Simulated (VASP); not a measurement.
ZrB, 2 atoms in the cell. The typed cell holds 2 atoms: a = 3.288 Å, b = 3.288 Å, c = 3.288 Å, α = 60.00°, β = 60.00°, γ = 60.00°.  The cell isn't the ideal one: one atom moved.

```yaml
Program: VASP 6.6.1
Task: single point
Functional: PBE
Potentials_or_basis: VASP PAW PBE potentials, release 64 (Zr_sv, B)
Cutoff: 520 eV
k_mesh: 14 × 14 × 14
Occupations: gaussian, width 0.1 eV
Spin: no spin polarisation
Dipole_correction: no
Further_INCAR_settings: ALGO = Fast; EDIFF = 1e-06; NBANDS = 14
```

Potentials or basis: VASP PAW PBE potentials, release 64 (Zr_sv, B).

Run with:

```sh
$ cat potpaw_PBE.64/Zr_sv/POTCAR potpaw_PBE.64/B/POTCAR > POTCAR
$ mpirun -np 1 vasp_std > vasp.out
```

Hardware: 1 thread of AMD EPYC 9R45 (Zen 5) (shared host).

Estimate the wall time of this run.

Wall time 5.8 min on 1 thread of AMD EPYC 9R45 (Zen 5), with other jobs on the host, peak memory 0.54 GiB. Counts: scf iterations 18, k points 1376.
